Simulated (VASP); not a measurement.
# NiO (Fm-3m) in VASP: further runs, part 2 of 2

VASP 6.6.1. Earlier steps stand in the parts before.

## 5. Single point, PBE+U, collinear spin, ferromagnetic start

Input file INCAR:

```
ALGO     = Normal         # electronic algorithm
EDIFF    = 1E-6           # SCF threshold, eV
ENCUT    = 520            # plane-wave cutoff, eV
GGA      = PE             # functional
ISIF     = 2              # what is computed and relaxed
ISMEAR   = 0              # smearing method
ISPIN    = 2              # spin polarisation
LASPH    = T              # aspherical terms in the spheres
LCHARG   = F              # write CHGCAR
LDAU     = T              # DFT+U
LDAUJ    = 0 0          
LDAUL    = 2 -1           # shell
LDAUPRINT= 1            
LDAUTYPE = 2            
LDAUU    = 8 0            # U, eV
LMAXMIX  = 4              # l up to which the mixer works
LORBIT   = 11             # projections on sites
LREAL    = F              # projectors in reciprocal space
LWAVE    = F              # write WAVECAR
MAGMOM   = 1 0            # initial moments
NBANDS   = 19             # bands
NELM     = 120            # most SCF steps
PREC     = Accurate       # precision mode
SIGMA    = 0.05           # smearing width, eV
```

Input file KPOINTS:

```
k-points
0
Gamma
  8 8 8
```

Input file POSCAR:

```
NiO
1.0
    0.0000000000      2.0913095100      2.0913095100
    2.0913095100      0.0000000000      2.0913095100
    2.0913095100      2.0913095100      0.0000000000
Ni O
1 1
Direct
    0.0000000000      0.0000000000      0.0000000000
    0.5000000000      0.5000000000      0.5000000000
```

Potentials or basis: VASP PAW PBE potentials, release 64 (Ni, O).

Run with:

```
$ cat potpaw_PBE.64/Ni/POTCAR potpaw_PBE.64/O/POTCAR > POTCAR
$ mpirun -np 1 vasp_std > vasp.out
```

OUTCAR:

```text
EDIFF = 1E-6
   ENCUT = 520
   GGA = PE
   ISIF = 2
   ISMEAR = 0
   ISPIN = 2
   LASPH = T
   LORBIT = 11
   LREAL = F
   NELM = 120
   PREC = Accurate

 ion  position               nearest neighbor table
   1  0.000  0.000  0.000-   2 2.09   2 2.09   2 2.09   2 2.09   2 2.09   2 2.09
   2  0.500  0.500  0.500-   1 2.09   1 2.09   1 2.09   1 2.09   1 2.09   1 2.09

  LATTYP: Found a face centered cubic cell.
 ALAT       =     4.1826190200

  Lattice vectors:

 A1 = (   0.0000000000,   2.0913095100,   2.0913095100)
 A2 = (   2.0913095100,   0.0000000000,   2.0913095100)
 A3 = (   2.0913095100,   2.0913095100,   0.0000000000)

Analysis of symmetry for initial positions (statically):
=====================================================================
 Subroutine PRICEL returns:
 Original cell was already a primitive cell.

[... 233 lines left out ...]
      1     -12.0168      1.00000
      2      -0.5745      1.00000
      3      -0.5744      1.00000
      4       0.7293      1.00000
      5       0.7294      1.00000
      6       0.7294      1.00000
[... 1049 lines left out ...]
     18      38.9791      0.00000
     19      40.1513      0.00000

 [... further k-points ...]

------------------------ aborting loop because EDIFF is reached ----------------------------------------

  FORCE on cell =-STRESS in cart. coord.  units (eV):
  Direction    XX          YY          ZZ          XY          YZ          ZX
  --------------------------------------------------------------------------------------
  -------------------------------------------------------------------------------------
  Total       -0.0591615     -0.0591615     -0.0591615     -0.0000000      0.0000000     -0.0000000
  in kB       -5.1816074     -5.1816074     -5.1816074     -0.0000000      0.0000000     -0.0000000
  external PRESSURE =      -5.1816074 kB  Pullay stress =       0.0000000 kB

 VOLUME and BASIS-vectors are now :
 -----------------------------------------------------------------------------
  energy-cutoff  :      520.00
  volume of cell :       18.29
      direct lattice vectors                 reciprocal lattice vectors
     0.000000000  2.091309510  2.091309510    -0.239084649  0.239084649  0.239084649
     2.091309510  0.000000000  2.091309510     0.239084649 -0.239084649  0.239084649
     2.091309510  2.091309510  0.000000000     0.239084649  0.239084649 -0.239084649

 POSITION                                       TOTAL-FORCE (eV/Angst)
 -----------------------------------------------------------------------------------
      0.00000      0.00000      0.00000         0.000000      0.000000      0.000000
      2.09131      2.09131      2.09131        -0.000000     -0.000000     -0.000000
 -----------------------------------------------------------------------------------
    total drift:                                0.000000     -0.000000     -0.000000

  FREE ENERGIE OF THE ION-ELECTRON SYSTEM (eV)
  ---------------------------------------------------
  free  energy   TOTEN  =        -9.9691190779 eV

  energy  without entropy=       -9.9691190779  energy(sigma->0) =       -9.96911908

 total charge

# of ion       s       p       d       tot
------------------------------------------
    1        0.344   0.426   8.239   9.009
    2        1.546   3.489   0.000   5.035
--------------------------------------------------
tot          1.890   3.915   8.239  14.044

 magnetization (x)

# of ion       s       p       d       tot
------------------------------------------
    1        0.012   0.013   1.859   1.884
    2        0.013   0.114   0.000   0.127
--------------------------------------------------
tot          0.025   0.127   1.859   2.011
```

OSZICAR:

```text
N       E                     dE             d eps       ncg     rms          rms(c)
DAV:   1     0.904619335693E+02    0.90462E+02   -0.69953E+03  2327   0.104E+03
DAV:   2    -0.204200841701E+01   -0.92504E+02   -0.81345E+02  2303   0.239E+02
DAV:   3    -0.790490439958E+01   -0.58629E+01   -0.56824E+01  2520   0.602E+01
DAV:   4    -0.795741551998E+01   -0.52511E-01   -0.52468E-01  2417   0.568E+00
DAV:   5    -0.795797334411E+01   -0.55782E-03   -0.55780E-03  2448   0.558E-01    0.173E+01
DAV:   6    -0.912236496323E+01   -0.11644E+01   -0.14701E+01  2452   0.681E+01    0.223E+01
DAV:   7    -0.952900646776E+01   -0.40664E+00   -0.10321E+00  2387   0.164E+01    0.112E+01
DAV:   8    -0.978741550873E+01   -0.25841E+00   -0.11536E-01  2652   0.411E+00    0.622E+00
DAV:   9    -0.995789714034E+01   -0.17048E+00   -0.87936E-02  2403   0.720E+00    0.681E-01
DAV:  10    -0.996753053595E+01   -0.96334E-02   -0.28133E-02  2531   0.210E+00    0.643E-01
DAV:  11    -0.996849348452E+01   -0.96295E-03   -0.37306E-03  2454   0.718E-01    0.195E-01
DAV:  12    -0.996903523752E+01   -0.54175E-03   -0.24363E-04  2347   0.460E-01    0.554E-02
DAV:  13    -0.996911060602E+01   -0.75368E-04   -0.88150E-05  2548   0.212E-01    0.309E-02
DAV:  14    -0.996911881975E+01   -0.82137E-05   -0.43603E-05  2496   0.481E-02    0.125E-02
DAV:  15    -0.996911907793E+01   -0.25818E-06   -0.60782E-07  1731   0.980E-03
   1 F= -.99691191E+01 E0= -.99691191E+01  d E =-.416918E-15  mag=     2.0000
```

stdout:

```text
POSCAR found type information on POSCAR NiO
 POSCAR found :  2 types and       2 ions
 scaLAPACK will be used
 LDA part: xc-table for (Slater+PW92), standard interpolation
 POSCAR, INCAR and KPOINTS ok, starting setup
 FFT: planning ... GRIDC
 FFT: planning ... GRID_SOFT
 FFT: planning ... GRID
 WAVECAR not read
 entering main loop
```

Wall time 19 s (1 thread of Intel Xeon Platinum 8375C at 2.90GHz (Ice Lake), shared host); peak memory 0.15 GiB.

What came out:

| Item | Value |
| --- | --- |
| Free energy | -9.9691 eV |
| Pressure | -0.5 GPa |
| Band gap on the k mesh | 3.02 eV, indirect (least direct gap 3.79 eV) |
| Net moment | 2.00 μB per cell |
| Site moments | Ni +1.88; O +0.13 μB |
| Valence electrons inside the program's atomic spheres | Ni 9.01; O 5.04 |

Eigenvalues of the final occupation matrices:
| site | spin | trace | eigenvalues |
| --- | --- | --- | --- |
| site 1 d | 1 | 5.07 | 0.99 0.99 0.99 1.05 1.05 |
| site 1 d | 2 | 3.20 | 0.12 0.12 0.99 0.99 0.99 |

Caveat: a cell with one magnetic atom can't hold antiferromagnetic order, which such compounds often take. The state reached can hang on the start; a lower one may exist.

## 6. Single point, PBE+U, collinear spin, antiferromagnetic start

This run uses another cell than the first one: it holds 4 atoms, not 2.

Input file INCAR:

```
SYSTEM = NiO
PREC = Accurate
ENCUT = 520
EDIFF = 1E-6
ISMEAR = 0
SIGMA = 0.05
LREAL = .False.
LASPH = .True.
NELM = 120
ALGO = Normal
ISIF = 2
LWAVE = .False.
LCHARG = .True.
ISPIN = 2
MAGMOM = 1 -1 0 0
LORBIT = 11
LMAXMIX = 4
LDAU = .True.
LDAUTYPE = 2
LDAUL = 2 -1
LDAUU = 8 0
LDAUJ = 0 0
LDAUPRINT = 1
GGA = PE
LELF = .True.
LVHAR = .True.
NBANDS = 28
```

Input file KPOINTS:

```
Automatic mesh
0
Gamma
  7 7 7
  0 0 0
```

Input file POSCAR:

```
NiO
1.0
    4.1826190200      2.0913095100      2.0913095100
    2.0913095100      4.1826190200      2.0913095100
    2.0913095100      2.0913095100      4.1826190200
Ni O
2 2
Direct
    0.0000000000      0.0000000000      0.0000000000
    0.5000000000      0.5000000000      0.5000000000
    0.2500000000      0.2500000000      0.2500000000
    0.7500000000      0.7500000000      0.7500000000
```

Potentials or basis: VASP PAW PBE potentials, release 64 (Ni, O).

Run with:

```
$ cat potpaw_PBE.64/Ni/POTCAR potpaw_PBE.64/O/POTCAR > POTCAR
$ mpirun -np 1 vasp_std > vasp.out
```

Wall time 6 min (1 thread of Intel Xeon Platinum 8375C at 2.90GHz (Ice Lake), shared host); peak memory 0.31 GiB.

Results (log left out):

```
Free energy                                           : -20.0286 eV
Pressure                                              : -1.7 GPa
Band gap on the k mesh                                : 3.57 eV
Net moment                                            : 0.00 μB per cell
Site moments                                          : Ni +1.83, -1.83; O +0.00 μB
Valence electrons inside the program's atomic spheres : Ni 9.02; O 5.03
```

Levels at points of the mesh, in eV from the valence-band top:
Spin up:
```csv
k point,band 13,band 14,band 15,band 16,band 17,band 18,band 19,band 20
"(0.00, 0.00, 0.00)",-0.64,-0.55,-0.55,-0.55,3.57,5.05,5.05,7.52
```
Spin down:
```csv
k point,band 13,band 14,band 15,band 16,band 17,band 18,band 19,band 20
"(0.00, 0.00, 0.00)",-0.64,-0.55,-0.55,-0.55,3.57,5.05,5.05,7.52
```

Eigenvalues of the final occupation matrices:
```csv
site,spin,trace,eigenvalues
site 1 d,1,5.06,0.99 0.99 0.99 1.04 1.04
site 1 d,2,3.22,0.13 0.13 0.99 0.99 0.99
site 2 d,1,3.22,0.13 0.13 0.99 0.99 0.99
site 2 d,2,5.06,0.99 0.99 0.99 1.04 1.04
```

Caveat: an odd mesh through Γ misses points on the zone boundary, where band edges often lie.

## 7. For comparison

An earlier run on the cell as given: functional PBE; potentials or basis VASP PAW PBE potentials, release 64 (Ni, O); cutoff 520 eV; k mesh 11 × 11 × 11; occupations fermi-dirac, width 0.05 eV; collinear spin, ferromagnetic start; starting moments [1.0, 0.0] μB.

- Pressure: 3.7 GPa
- Band gap on the k mesh: none (metal or under the smearing width)
- Net moment: 1.70 μB per cell
- Site moments: Ni +1.40; O +0.26 μB
- Valence electrons inside the program's atomic spheres: Ni 8.98; O 4.98

## 8. The runs side by side

```csv
level,potentials or basis,spin,U,fixed moment (μB),k mesh,smearing,supercell matrix,gap on the mesh (eV),pressure (GPa),moment (μB)
LDA+U,"VASP PAW LDA potentials, release 64 (Ni, O)","collinear, zero start",Ni d U = 8 eV,-,8 × 8 × 8,gaussian 0.05 eV,-,none,-33.3,0.00
LDA+U,"VASP PAW LDA potentials, release 64 (Ni, O)","collinear, random start",Ni d U = 8 eV,-,8 × 8 × 8,gaussian 0.05 eV,-,2.75,-19.8,2.00
LDA+U,"VASP PAW LDA potentials, release 64 (Ni, O)","collinear, ferromagnetic start",Ni d U = 8 eV,4,8 × 8 × 8,gaussian 0.05 eV,-,-,62.8,4.00
PBE+U,"VASP PAW PBE potentials, release 64 (Ni, O)","collinear, ferromagnetic start",Ni d U = 8 eV,-,8 × 8 × 8,gaussian 0.05 eV,-,3.02,-0.5,2.00
PBE+U,"VASP PAW PBE potentials, release 64 (Ni, O)","collinear, antiferromagnetic start",Ni d U = 8 eV,-,7 × 7 × 7,gaussian 0.05 eV,"[0, 1, 1, 1, 0, 1, 1, 1, 0]",3.57,-1.7,0.00
PBE,"VASP PAW PBE potentials, release 64 (Ni, O)","collinear, ferromagnetic start",-,-,11 × 11 × 11,fermi-dirac 0.05 eV,-,none,3.7,1.70
```

Alike in all rows: task single point; cell as given; cutoff (eV) 520.

Caveats: a cell with one magnetic atom can't hold antiferromagnetic order, which such compounds often take (some runs); the pressure on the cell as given is tens of GPa (some runs); the moment is held away from its start (some runs); the total moment is fixed, so each spin has its own Fermi level (some runs); an odd mesh through Γ misses points on the zone boundary, where band edges often lie (some runs); semilocal functionals often make such compounds metallic where correlation or magnetic order opens a gap, which also shifts bond lengths (some runs).

Total energies depend on the potentials used, so only differences within one code and one set of settings carry meaning.
